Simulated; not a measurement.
# Simulated XPS, UPS and emission spectra of BaS

Aim: the valence spectrum of BaS from He I to hard X-rays, and which orbitals make each feature.

From the literature, measured:
- Band energy, S L2,3 X-ray emission energy of the feature assigned to Ba 5p-derived bands, absolute emission energy (not referenced to the valence band maximum): 147.1 eV (soft X-ray emission spectroscopy; commercial 99.7% powder pressed on carbon tape, handled without air exposure; Additional feature in core-level emission, assigned to Ba 5p by aligning calculated and experimental energy scales; absolute energy includes S 2p core level, spin-orbit component not stated). “Satellite-Dominated Sulfur L2,3 X-ray Emission of Alkaline Earth Metal Sulfides”, 2023, pmc:9909793.

Method: DFT, r2SCAN, plane-wave PAW, default files, scalar-relativistic, in the first sound run; inputs show where later runs differ.

**1. The structure**

The structure is cubic, space group Fm-3m (No. 225). Conventional cell: a = 6.388 Å, b = 6.388 Å, c = 6.388 Å, α = 90.00°, β = 90.00°, γ = 90.00°. Nearest to Ba lie 6 S at 3.19 Å. Nearest to S lie 6 Ba at 3.19 Å. Farther neighbours and most contacts between anions are not listed.

**2. The base run**

The base run gives the projected DOS, from which the spectra are built. The DOS is taken on a denser mesh than the density.

File input.yaml:

```yaml
crystal:
  lattice:
    - [0.0, 3.19375, 3.19375]
    - [3.19375, 0.0, 3.19375]
    - [3.19375, 3.19375, 0.0]
  atoms:
    - { symbol: Ba, position: [0.0, 0.0, 0.0] }
    - { symbol: S, position: [0.5, 0.5, 0.5] }
kpoints:
  mp_grid: { grid: [8, 8, 8] }
  band_path:
    path:
      - [[0.0, 0.0, 0.0], [0.5, 0.0, 0.5], [0.625, 0.25, 0.625]]
      - [[0.375, 0.375, 0.75], [0.0, 0.0, 0.0], [0.5, 0.5, 0.5], [0.5, 0.25, 0.75], [0.5, 0.0, 0.5]]
    npoints: 15
scf:
  occupations: { method: fermi_dirac, width: 0.02 }
  n_extra_bands: 8
hamiltonian:
  xc: r2scan
  pseudopotentials: { kind: paw }
output:
  forces: true
  stress: true
  dos:
    projected: true
    de: 0.05
    e_range: [-30, 12]
    nscf_kmesh: { grid: [14, 14, 14] }
  fatbands: true
```

The run is started by

```sh
$ dft run input.yaml --threads 2 --pin off --max-ram 4096MiB --backend cpu --events-out ev --progress --plain --runs-dir out
```

Numbers of over 12 decimals in the logs are rounded to 6 here.

The program printed:

```text
scf.n_extra_bands = 8 over 8 filled bands (N_el = 16.0): the run solves 16 bands
Engine: dft, x86_64-unknown-linux-gnu
Pseudopotentials: kind: paw
Pseudopotential: Ba, paw, valence charge 10, recommended cutoff 500 eV (meta_gga), Ba.paw
Pseudopotential: S, paw, valence charge 6, recommended cutoff 500 eV (meta_gga), S.paw
Functional definition: r2SCAN
  parameter k0 = 0.174
  parameter k1 = 0.065
  parameter a1 = 4.9479
  exchange = r2scan_x(k0 = k0, k1 = k1, a1 = a1)
  correlation = r2scan_c
Crystal: 2 atoms, lattice volume = 65.153 Å³
Basis set: ecut = 500 eV, 1639 PW (Γ), exchange–correlation on 144×144×144 points (64 copies of the dense FFT grid, shifted against one another)
Bands: 16, of which v1, the nominal top of the filled ones, is band 8 counted from 1 (7 counted from 0)
Symmetry: 48 space group operations
Space group: Fm-3m (ITA 225), of the structure as read, at distance tolerance 4.0e-5 Å
k-points: 29 of 512
Non-local potential: Ba, projectors of the file, l = 0: 3, l = 1: 2, l = 2: 2, l = 3: 2
Non-local potential: S, projectors of the file, l = 0: 2, l = 1: 2, l = 2: 2
PAW form: soft (Blöchl's): semilocal exchange-correlation on the pseudo side does not see the compensation charge
PAW frozen core: Ba, regenerated for the run's functional (the file was generated under x = pbe(κ = 0.804, μ = 0.219515), c = pbe(β = 0.066725))
PAW frozen core: S, regenerated for the run's functional (the file was generated under x = pbe(κ = 0.804, μ = 0.219515), c = pbe(β = 0.066725))
PAW one-centre angular grid: Ba, 302 points (default); XC on 160 Gauss nodes
PAW one-centre angular grid: S, 302 points (default); XC on 160 Gauss nodes
Initial density: superposition of atomic densities (neutral atoms: chi_scale 0, normalization atom), corrected by the library's trained network
Initial wavefunctions: pseudopotential atomic-orbital guess
Functional: x = r2scan, c = r2scan; τ floored in thin density (d = 2e-4 eV/Å³)
SCF iter   1: F=—  HF=-6875.075291 eV  |F-HF|=—  |Δ(HF+E_count)|=         —  Δρ=3.89e-3  dr2=9.96e-3  dr2_τ=5.69e-3  ethr=1.77e-3  ⟨swp⟩=9.7  Hψ=3790  notcnv=0  defer=1
preconditioner: auto → none  [insulator: Δε(μ)=2.595 eV  Ē_g=14.218 eV  σ=0.020 eV  W_gap=1.00  n_scr=14 (ndim 8)  ℏωp=17.2 eV  f_vac=0.000  D(μ)=0.00/eV (n_scr^D=0)  ε∞_Penn≈2.5]
SCF iter   2: F=—  HF=-6875.128508 eV  |F-HF|=—  |Δ(HF+E_count)|=   5.32e-2  Δρ=1.83e-3  dr2=1.29e-3  dr2_τ=1.69e-4  ethr=6.22e-5  ⟨swp⟩=3.0  Hψ=1223  notcnv=0  defer=80
SCF iter   3: F=—  HF=-6875.128678 eV  |F-HF|=—  |Δ(HF+E_count)|=   1.70e-4  Δρ=6.47e-4  dr2=2.92e-4  dr2_τ=3.42e-5  ethr=8.04e-6  ⟨swp⟩=2.5  Hψ=743  notcnv=0  defer=80
SCF iter   4: F=—  HF=-6875.128677 eV  |F-HF|=—  |Δ(HF+E_count)|=   6.31e-7  Δρ=2.21e-4  dr2=1.73e-5  dr2_τ=1.68e-6  ethr=1.82e-6  ⟨swp⟩=2.2  Hψ=581  notcnv=0  defer=80
SCF iter   5: F=—  HF=-6875.128690 eV  |F-HF|=—  |Δ(HF+E_count)|=   1.23e-5  Δρ=3.51e-5  dr2=6.15e-7  dr2_τ=3.83e-8  ethr=1.08e-7  ⟨swp⟩=2.3  Hψ=616  notcnv=0  defer=80
SCF iter   6: F=-6875.128690 eV  HF=-6875.128690 eV  |F-HF|=4.16e-9  |Δ(HF+E_count)|=   6.47e-7  Δρ=3.29e-6  dr2=1.10e-8  dr2_τ=3.96e-10  ethr=6.25e-10  ⟨swp⟩=11.1  Hψ=3138  notcnv=0
SCF 1 converged in 6 iterations: F = -6875.128690 eV  dr2 = 1.10e-8
  greatest PAW one-centre occupation: 0.949 electrons in one spin orbital (limit 2), on the Ba atom at site 0 (counted from 0), in its partial waves of l = 0
NSCF: frozen V_eff on 92 k-points
NSCF: frozen V_eff on 104 k-points
SCF converged after 6 iterations
Free energy (F): -6875.128690 eV
Harris-Foulkes:  -6875.128690 eV  (|F-HF|=4.16e-9)
Internal energy: -6875.128690 eV  (E = F + TS)
E sigma→0 (E₀):  -6875.128690 eV
Fermi energy:    6.833763 eV
--- Per-component energies (eV) ---
  E_band       = -58.971211
  E_kinetic    = 276.500728
  E_local      = -400.784052  (includes V_loc(G=0)·N_el)
  E_nonlocal   = 83.764865
  E_hartree    = 127.120970
  E_xc         = -250.387824
  E_vxc        = -244.026885  (∫ρ·V_xc dr)
  E_paw        = -5861.066462  (= ΣΔE_a)
  E_vpaw       = -40.343282  (= ΣTr[D̂ρ^β])
  E_aug_tail   = 0.000000  (compensation charges beyond the density's cutoff)
  E_vtau       = 11.675466  (kinetic-family band-sum trace: ∫τ·v_τ [+ j·A + Jᵃ·Aᵃ] dr)
  E_ewald      = -850.237565
  E_core_change = -0.039351  (= ΣΔE_core)
  E_smearing   = -0.000000  (= −TS)
  E_closure    = 0.000000  (closes the sum)
  Σ components = -6875.128690   (vs F -6875.128690, Δ=0.00e0)
--- Forces (eV/Å), atoms counted from 1 ---
  atom   1  Ba    -0.00000000    -0.00000000    -0.00000000
  atom   2  S      0.00000000    -0.00000000    -0.00000000
  max |Σ_I F_I| component: 6.57e-30 eV/Å
--- Stress (GPa, compression-positive) ---
        0.812726      -0.000000       0.000000
       -0.000000       0.812726      -0.000000
       -0.000000      -0.000000       0.812726
  P = ⅓ Tr σ = 0.8127 GPa (8.127 kbar)
--- Band table (eV; the first three rows and the last of 29) ---
  k-point 0: bands = [... 4 lower, -5.1718, 5.5554, 5.5554, 5.5554, 9.8724, 9.9512, 9.9512, 9.9512, ... 4 higher]
  k-point 1: bands = [... 4 lower, -4.7993, 5.1869, 5.3665, 5.3665, 9.9302, 10.1797, 10.1797, 10.4362, ... 4 higher]
  k-point 2: bands = [... 4 lower, -4.3046, 4.4884, 4.9810, 4.9810, 10.1043, 10.8248, 10.8248, 11.6223, ... 4 higher]
  k-point 28: bands = [... 4 lower, -4.4690, 4.5030, 5.1356, 5.1356, 10.2694, 10.2694, 12.5527, 13.1591, ... 4 higher]
```

Wall time 13 s (2 threads of Intel Xeon Platinum 8488C (Sapphire Rapids), shared host); peak memory 0.6 GiB.

Numbers from this step:

```
free energy                                    : -6875.1287 eV
Fermi energy                                   : 6.834 eV
symmetry operations                            : 48
pressure                                       : 0.8127 GPa
gap on the k-mesh                              : 2.553 eV
zero of energy                                 : valence-band maximum
share of occupied states in no projected shell : 0.0165 of the occupied states in the window
gap on the path                                : 2.554 eV
least direct gap on the path                   : 2.658 eV
valence top on path                            : 0 eV
```

Electronic bands along the path, in eV, zero at the valence-band maximum; v1 is the highest filled band, c1 the lowest empty one:

```
          point      v4     v3     v2     v1    c1    c2    c3    c4
              Γ  -10.73   0.00   0.00   0.00  4.32  4.40  4.40  4.40
0.53 of the way  -10.07  -1.22  -0.14  -0.14  3.17  5.50  5.98  6.46
              X  -10.65  -0.45  -0.10  -0.10  2.55  6.60  6.81  8.14
0.47 of the way  -10.46  -0.46  -0.33  -0.23  2.84  6.91  7.07  7.41
              U  -10.07  -0.87  -0.55  -0.47  3.73  6.41  7.28  7.31
      jump to K  -10.07  -0.87  -0.55  -0.47  3.73  6.41  7.28  7.31
0.47 of the way   -9.73  -1.38  -0.87  -0.31  4.55  5.33  5.75  6.64
              Γ  -10.73   0.00   0.00   0.00  4.32  4.40  4.40  4.40
0.53 of the way   -9.80  -1.16  -0.62  -0.62  4.60  5.38  5.38  6.22
              L   -9.38  -1.83  -1.01  -1.01  5.99  6.12  6.95  6.95
0.53 of the way   -9.73  -1.35  -0.76  -0.68  5.07  5.26  7.30  7.49
              W  -10.02  -1.05  -0.42  -0.42  4.71  4.71  7.00  7.60
0.53 of the way  -10.33  -0.56  -0.46  -0.24  3.11  6.75  6.80  7.53
              X  -10.65  -0.45  -0.10  -0.10  2.55  6.60  6.81  8.14
```

Of the projections kept (Ba s, Ba p, S s, S p, not projected), the largest for each band there; the rest of the weight can lie on other orbitals:

```
point        v4        v3        v2        v1                  c1                  c2                  c3                  c4
    Γ  S s 0.71  S p 0.97  S p 0.97  S p 0.97           Ba s 0.71  not projected 1.00  not projected 1.00  not projected 1.00
    X  S s 0.93  S p 0.91  S p 0.95  S p 0.95  not projected 1.00  not projected 1.00           Ba s 0.50  not projected 1.00
    U  S s 0.73  S p 0.86  S p 0.94  S p 0.91  not projected 0.94  not projected 0.98  not projected 1.00  not projected 0.99
    K  S s 0.73  S p 0.86  S p 0.94  S p 0.91  not projected 0.94  not projected 0.98  not projected 1.00  not projected 0.99
    Γ  S s 0.71  S p 0.97  S p 0.97  S p 0.97           Ba s 0.71  not projected 1.00  not projected 1.00  not projected 1.00
    L  S s 0.67  S p 0.71  S p 0.93  S p 0.93  not projected 1.00  not projected 0.65  not projected 0.98  not projected 0.98
```

The electronic bands as a text plot (rows in eV, shown from -8.0 to 5.4 only):

```
    5.1 |   +++             +++ ++++      +++ ++     ++++  +
    4.6 |++++              +   +++++++++++++++          +++
    4.0 | +++             +        +                       ++
    3.5 |    ++          +                                   +
    2.9 |      ++++    ++                                     ++
    2.3 |          ++++                                         +
    1.8 |
    1.2 |
    0.7 |
    0.1 |**************           ********                     **
   -0.4 | **       *******************   *****        ***********
   -1.0 |   *******      **********        ** ***************
   -1.6 |                   *****            **********
   -2.1 |
   -2.7 |
   -3.2 |
   -3.8 |
   -4.4 |
   -4.9 |
   -5.5 |
   -6.0 |
   -6.6 |
   -7.2 |
   -7.7 |
         Γ           X  U|K            Γ         L        W     X
```

The DOS has structure finer than the step of the table below, so its rows give means over 2 eV, whole bins alone (the curve runs from -28.1 to 8.86 eV). Peaks (eV: height): total -26.6: 20, -12.2: 4.17, -11.4: 15.4, -0.4: 7.01; Ba 5p -12.2: 2.81, -11.4: 15.1; S 3p -1.2: 2.51, -0.4: 6.45; S 3s -12.2: 1.10, -9.7: 2.16; Ba 6s -26.6: 0.252, -12.2: 0.225, -1.4: 0.410, 6.2: 0.615.

The DOS by E, zero at the valence-band maximum; means over each step; values in states/eV/cell:

| E (eV) | total | Ba 5p | S 3p | S 3s | Ba 6s | Ba 6p | Ba 5s |
| --- | --- | --- | --- | --- | --- | --- | --- |
| -26 | 1.000 | 1.7e-5 | 0.0110 | 7.4e-4 | 0.0126 | 0 | 0.976 |
| -24 | 0 | 0 | 0 | 0 | 0 | 0 | 0 |
| -22 | 0 | 0 | 0 | 0 | 0 | 0 | 0 |
| -20 | 0 | 0 | 0 | 0 | 0 | 0 | 0 |
| -18 | 0 | 0 | 0 | 0 | 0 | 0 | 0 |
| -16 | 0 | 0 | 0 | 0 | 0 | 0 | 0 |
| -14 | 0 | 0 | 0 | 0 | 0 | 0 | 0 |
| -12 | 3.00 | 2.64 | 0.0530 | 0.252 | 0.0519 | 0 | 0 |
| -10 | 1.000 | 0.169 | 0.00470 | 0.667 | 0.0349 | 0.120 | 0 |
| -8 | 0 | 0 | 0 | 0 | 0 | 0 | 0 |
| -6 | 0 | 0 | 0 | 0 | 0 | 0 | 0 |
| -4 | 0 | 0 | 0 | 0 | 0 | 0 | 0 |
| -2 | 0.792 | 0 | 0.645 | 0.00503 | 0.106 | 0.00924 | 0 |
| 0 | 2.21 | 0 | 2.03 | 0.00230 | 0.0214 | 0.0504 | 0 |
| 2 | 0.0473 | 0 | 4.5e-4 | 0 | 7.8e-6 | 8.2e-6 | 0 |
| 4 | 0.936 | 0 | 0.0191 | 0.00583 | 0.0232 | 4.0e-4 | 0 |
| 6 | 2.39 | 0 | 0.0869 | 0.0471 | 0.335 | 0.00573 | 0 |

This run's widths, added to any smearing of the DOS itself: Gaussian 0.6 eV, Lorentzian 0.1 eV plus 0.05 an eV of depth. Table of intensity by binding energy, zero at the valence-band maximum; values in % of the maximum within 13 eV:

```
binding energy (eV)  21.2 eV  40.8 eV  150 eV  1486.7 eV  5414.7 eV
                 -1     1.11    0.346    1.18      0.396      0.222
                  0     34.7     6.27    34.7       6.90       1.39
                  1     74.8     13.7    75.2       15.3       3.58
                  2     6.64     1.52    6.86       1.77      0.772
                  3    0.686    0.452   0.841      0.518      0.403
                  4    0.294    0.477   0.490      0.543      0.482
                  5    0.165    0.602   0.434      0.681      0.629
                  6    0.106    0.839   0.502      0.944      0.880
                  7   0.0743     1.30   0.734       1.46       1.35
                  8   0.0548     2.41    1.46       2.75       2.48
                  9        -     7.85    6.61       9.58       8.02
                 10        -     29.7    24.8       36.0       30.1
                 11        -     57.6    14.6       58.2       57.7
                 12        -     74.6    20.8       76.0       74.8
                 13        -     16.5    5.65       17.3       16.7
                 14        -     4.24    1.43       4.48       4.38
                 15        -     1.99   0.711       2.17       2.15
                 16        -     1.17   0.459       1.34       1.36
                 17        -    0.775   0.346      0.965       1.01
                 18        -    0.556   0.293      0.778      0.850
                 19        -    0.423   0.276      0.696      0.799
                 20        -    0.337   0.288      0.690      0.835
                 21        -    0.283   0.333      0.763      0.971
                 22        -    0.252   0.430      0.952       1.27
                 23        -    0.245   0.635       1.37       1.88
                 24        -    0.282    1.12       2.37       3.33
                 25        -    0.456    2.61       5.48       7.82
                 26        -     1.24    8.85       18.5       26.5
                 27        -     1.57    11.4       23.9       34.2
                 28        -    0.521    3.42       7.16       10.2
```

Maxima picked by a test of local sharpness, so broad peaks and shoulders can be missing; peaks within 0.45 eV of a curve's cut are left out. Valence peaks, by row:

```
photon energy (eV)  binding energy (eV)  height (% of the maximum within 13 eV)  main shell  its share (%)
              21.2               0.6158                                     100        S 3p          99.79
              40.8                11.52                                     100       Ba 5p          96.45
              40.8                10.02                                   29.83       Ba 5p          50.95
              40.8               0.6158                                   17.87        S 3p          97.35
               150                26.62                                   13.56       Ba 5s          97.91
               150                11.62                                   22.77       Ba 5p           68.7
               150                9.916                                   25.45        S 3s          89.13
               150               0.6158                                     100        S 3p           99.6
              1487                26.62                                   28.33       Ba 5s          99.32
              1487                11.52                                     100       Ba 5p          94.88
              1487                9.966                                   36.18        S 3s          58.77
              1487               0.6158                                    19.7        S 3p          96.22
              5415                26.62                                   40.66       Ba 5s           99.6
              5415                11.52                                     100       Ba 5p          96.43
              5415                10.02                                   30.23       Ba 5p          50.27
```

The intensity has structure finer than the step of the table below, so its rows give means over 1 eV, whole bins alone (the curve runs from -28.1 to 1.46 eV). Peaks (eV: height): S K-beta -0.6: 99.7; S L2,3 -12.2: 37.7, -9.8: 99.8.

Shapes are the site's partial DOS without matrix elements, which overweights lines from ligand s bands. Table of intensity by emission energy less the core level's binding energy, zero at the valence-band maximum; means over each step; values in % of the unpolarised maximum:

```
emission energy less the core level's binding energy (eV)  S K-beta  S L2,3
                                                      -27     0.216   0.108
                                                      -26     0.191   0.106
                                                      -25    0.0950  0.0893
                                                      -24    0.0634  0.0956
                                                      -23    0.0544   0.109
                                                      -22    0.0530   0.129
                                                      -21    0.0551   0.155
                                                      -20    0.0596   0.191
                                                      -19    0.0663   0.242
                                                      -18    0.0756   0.318
                                                      -17    0.0889   0.439
                                                      -16     0.109   0.651
                                                      -15     0.143    1.09
                                                      -14     0.216    2.35
                                                      -13     0.468    11.3
                                                      -12      1.34    28.7
                                                      -11      1.15    17.8
                                                      -10     0.560    76.5
                                                       -9     0.394    22.4
                                                       -8     0.385    3.69
                                                       -7     0.473    1.55
                                                       -6     0.648   0.872
                                                       -5     0.983   0.563
                                                       -4      1.71   0.397
                                                       -3      3.89   0.300
                                                       -2      18.1   0.431
                                                       -1      76.6    1.19
                                                        0      49.0   0.274
```

Sums over each group's atoms; left-over states aren't shared out by site. Site centres, by row:

```csv
group,element,shell,occupied states,centre of occupied part (eV),centre up to the window's top (eV)
Ba1,Ba,5s,1.951,-26.62,-26.62
Ba1,Ba,6s,0.4543,-6.495,2.438
Ba1,Ba,5p,5.621,-11.56,-11.56
Ba1,Ba,6p,0.3589,-6.654,-6.12
S2,S,3s,1.854,-10.46,-9.447
S2,S,3p,5.494,-1.07,-0.6868
```

Window up to 8.9 eV. Shell moments, by row:

```csv
element,shell,occupied states an atom,centre of occupied part (eV),rms width of occupied part (eV),centre up to the window's top (eV),rms width up to the window's top (eV)
Ba,5s,1.951,-26.62,0.01843,-26.62,0.01843
Ba,6s,0.4543,-6.495,6.858,2.438,7.247
Ba,5p,5.621,-11.56,0.5118,-11.56,0.5118
Ba,6p,0.3589,-6.654,4.258,-6.12,4.905
S,3s,1.854,-10.46,1.413,-9.447,4.205
S,3p,5.494,-1.07,2.271,-0.6868,2.773
```

The spectra weight each projected shell by its atomic cross section (Dirac–Hartree–Slater) and angular factor, for linear light with the analyser at 10° from the polarisation. Broadening, on top of any smearing of the DOS itself: a Gaussian of 0.6 eV and a Lorentzian of 0.1 eV plus 0.05 times the binding energy (full widths), Fermi edge at 300 K. Curves are cut 10 eV under the photon energy, above any shell that the free atom's threshold puts out of reach, or at the lower edge of the window: 8.5 eV at 21.2 eV, 28.2 eV at 40.8 eV, 28.2 eV at 150 eV, 28.2 eV at 1486.7 eV and 28.2 eV at 5414.7 eV. Dipole terms alone, which is rough above 3 keV; no background, satellites or final-state effects.

Share of each shell in the spectrum's area (%), by photon energy:

```
shell  21.2 eV  40.8 eV  150 eV  1486.7 eV  5414.7 eV
Ba 5s      0.0      1.6    12.3       20.1       29.3
Ba 5p      0.0     75.0    12.2       56.4       58.1
 S 3s      0.0     13.4    20.1       14.7       10.5
 S 3p     99.8      9.7    55.0        8.1        1.3
```

At this level the gap is 2.55 eV on the path.

[end of part 1 of 3]

[Logs are printed without paths, hosts, clocks, repeated set-up lines and the standing remarks that a program may print on its own settings, such as how far it seeks lower states.]

[Hosts, paths, dates, database ids (printed as entryN), source tags and the programs' standing remarks are cut or masked in the printed files.]

[Maps of the electrostatic potential energy from the program leave out the sawtooth potential of an applied field or a dipole correction, so their vacuum need not be flat; work functions include it.]

[Peak lists hold at most the 14 tallest peaks of each spectrum; further lines can be left out.]
